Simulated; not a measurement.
Li2S:

```xyz
3
Lattice="0.0000 2.8445 2.8445 2.8445 0.0000 2.8445 2.8445 2.8445 0.0000" Properties=species:S:1:pos:R:3 pbc="T T T"
S     0.0000    0.0000    0.0000
Li    4.2668    4.2668    4.2668
Li    1.4223    1.4223    1.4223
```

Base run:

```yaml
Program: an electronic-structure code
Functional: LDA
Potentials_or_basis: all-electron LAPW, scalar-relativistic
Cutoff: 152 eV
Density_cutoff: 610 eV
Basis_error_allowed: 0.002 eV/atom
k_mesh: 8 × 8 × 8
Occupations: fermi-dirac, width 0.05 eV
Spin: no spin polarisation
```

Its results: band gap on the k mesh 3.17 eV, indirect (least direct gap 4.08 eV); pressure -2.6 GPa.

The run is repeated on the same cell with these changes: functional from LDA to PBEsol. What comes out?

Band gap on the k mesh 3.22 eV, indirect (least direct gap 4.12 eV); pressure -0.8 GPa.

PBEsol binds less tightly than LDA, so the same cell stands under more pressure.

Not every run made on this cell is shown here.

Wall-clock times with 3 atoms in the input: LDA band structure, 2.2 s; PBEsol band structure, 2.3 s. They ran on 2 threads of Intel Xeon Platinum 8375C (Ice Lake). The times give a sense of scale, and aren't a controlled comparison. The hosts were shared with other jobs. The program was a development build.
